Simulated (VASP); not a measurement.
Write the native input for VASP 6.6.1 that does the following.

* Task: single point
* Functional: PBE
* Dispersion: D3(BJ)
* Potentials or basis: VASP PAW PBE potentials, release 64 (C)
* Cutoff: 520 eV
* k mesh: 14 × 14 × 14
* Occupations: gaussian, width 0.05 eV
* Spin: no spin polarisation
* Dipole correction: no
* Further INCAR settings: ALGO = Fast; EDIFF = 1e-06; NBANDS = 11

The structure of C lies in POSCAR:

```
C
1.0
    0.0000000000      2.0604872342      3.5676362887
    1.1895995880      0.0000000000      3.5676362887
    1.1895995880      2.0604872342      0.0000000000
C
2
Direct
    0.1666700000      0.8333300000      0.1666700000
    0.8333300000      0.1666700000      0.8333300000
```

This isn't the form of C at room conditions, which is graphite.

These files were run (other wordings do the same):

INCAR

```
SYSTEM = C
PREC = Accurate
ENCUT = 520
EDIFF = 1E-6
ISMEAR = 0
SIGMA = 0.05
LREAL = .False.
LASPH = .True.
NELM = 100
ALGO = Fast
ISIF = 2
LWAVE = .False.
LCHARG = .True.
GGA = PE
IVDW = 12
LELF = .True.
LVHAR = .True.
NBANDS = 11
```

KPOINTS

```
regular mesh
0
Gamma
  14 14 14
  0 0 0
```

Potentials or basis: VASP PAW PBE potentials, release 64 (C).

Run with:

```sh
$ cat potpaw_PBE.64/C/POTCAR > POTCAR
$ mpirun -np 1 vasp_std > vasp.out
```

Results of the run:

```
Pressure                   : 34.3 GPa
Largest force              : 0.014 eV/Å
Band gap on the k mesh     : 0.73 eV, indirect (least direct gap 0.85 eV)
Dispersion energy per atom : -0.141 eV
```

Caveat: the pressure on the cell as given is tens of GPa.

Wall time 36 s on 1 thread of Intel(R) Xeon(R) 6975P-C (Granite Rapids) (shared host), peak memory 0.2 GiB.
